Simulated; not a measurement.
Input of a run:

The input input.yaml:

```yaml
crystal:
  lattice:
    - [2.684, 0.0, 0.0]
    - [0.0, 2.684, 0.0]
    - [0.0, 0.0, 5.128]
  atoms:
    - { symbol: Fe, position: [-0.016563, -0.009349, -0.004149], spin: 3.0 }
    - { symbol: Si, position: [0.514568, 0.50864, 0.733364] }
    - { symbol: Si, position: [0.489497, 0.489768, 0.267663] }
kpoints:
  mp_grid: { grid: [10, 10, 5] }
scf:
  occupations: { method: fermi_dirac, width: 0.05 }
hamiltonian:
  xc: pbe
  pseudopotentials: { kind: all_electron, lapw: { basis_error: 0.001 } }
magnetization:
  spin_polarized: true
output:
  forces: true
  stress: true
  eigenvalues: true
  populations: true
```

Potentials or basis: all-electron LAPW, scalar-relativistic.

Run with:

```console
$ dft run input.yaml --threads 4 --pin off --max-ram 12288MiB --backend cpu --events-out ev --progress --plain --runs-dir out
```

(1) Predict the net moment.

(2) Estimate the pressure.

(3) Predict the band gap on the k mesh.

(4) Predict the absolute moment.

Results:

(1) 0.12 μB per cell.

(2) 4.8 GPa.

(3) none (metal or under the smearing width).

(4) 0.16 μB per cell.

Caveat: the starting moments weren't kept.

Cost: the PBE single point behind this (3 atoms in its input) took 98 s of wall time on 4 threads of AMD EPYC 7R13 (Zen 3), with a peak memory of 1.3 GiB. The host was shared, and the program was a development build.
